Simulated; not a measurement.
## Deforming CdAg

```
CELL_PARAMETERS angstrom
3.33000 0.00000 0.00000
0.00000 3.33000 0.00000
0.00000 0.00000 3.33000
ATOMIC_POSITIONS crystal
Cd 0.50000 0.50000 0.50000
Ag 0.00000 0.00000 0.00000
```

Atoms are numbered in the order listed.

Conventional cell: a = 3.330 Å, b = 3.330 Å, c = 3.330 Å, α = 90.00°, β = 90.00°, γ = 90.00°. Around Cd (atom 1) lie 8 Ag at 2.88 Å. Ag (atom 2) is surrounded by 8 Cd at 2.88 Å.

The cell is COD entry 9008796, as deposited and not checked against the literature; nothing was relaxed.

Computed with an electronic-structure code, DFT, PBE, all-electron LAPW, scalar-relativistic.

Sampling and basis: a Γ-centred 12×12×12 k mesh, Fermi–Dirac smearing of 0.05 eV, basis error target 0.25 meV/atom, no spin polarisation.

The unchanged cell is at 4.41 GPa.

In a metal, stresses and small energies carry noise from the k mesh.

x, y and z are the Cartesian axes of the cell as listed; fractional coordinates follow a strain, and an engineering shear is twice the off-diagonal strain component.

Question: With this change (z strained by -4 % at fixed volume), what becomes of the energy and stress?

Answer: Energy change +1 meV/atom; stress change (xx, yy, zz, yz, xz, xy) -0.02, -0.02, 0.01, 0.00, 0.00, 0.00 GPa, compression positive.

Question: With this change (equal xy, yz and zx engineering shear strains of +1 %), what becomes of the energy and stress?

Answer: Energy change under 1 meV/atom; stress change (xx, yy, zz, yz, xz, xy) 0.03, 0.03, 0.03, -0.57, -0.57, -0.57 GPa, compression positive.

Question: With this change (atom 1 (Cd) moved by (0.0462, 0.0462, 0.0462) Å), what becomes of the energy and stress and forces?

Answer: Energy change +6 meV/atom; stress change (xx, yy, zz, yz, xz, xy) 0.23, 0.23, 0.23, 0.15, 0.15, 0.15 GPa, compression positive; change of the force on Cd1 (-0.180, -0.180, -0.180) eV/Å.

Question: What force constant does this one finite step give for Cd1 along its displacement (all its periodic images move with it)?

Answer: k = −ΔF·u/|u|² = 3.90 eV/Å², so the force pulls the atom back.

Run times: 4 timed runs behind this (inputs of 2 atoms) took 44 s to 2.5 min of wall time each, on one thread of Arm Neoverse V1 (where recorded). Launch command of the longest: `dft run input.yaml --threads 1 --pin off --max-ram 2048MiB --backend cpu --events-out ev --progress --plain --runs-dir out`. Some hosts were shared, so the times are rough. The program was a development build.
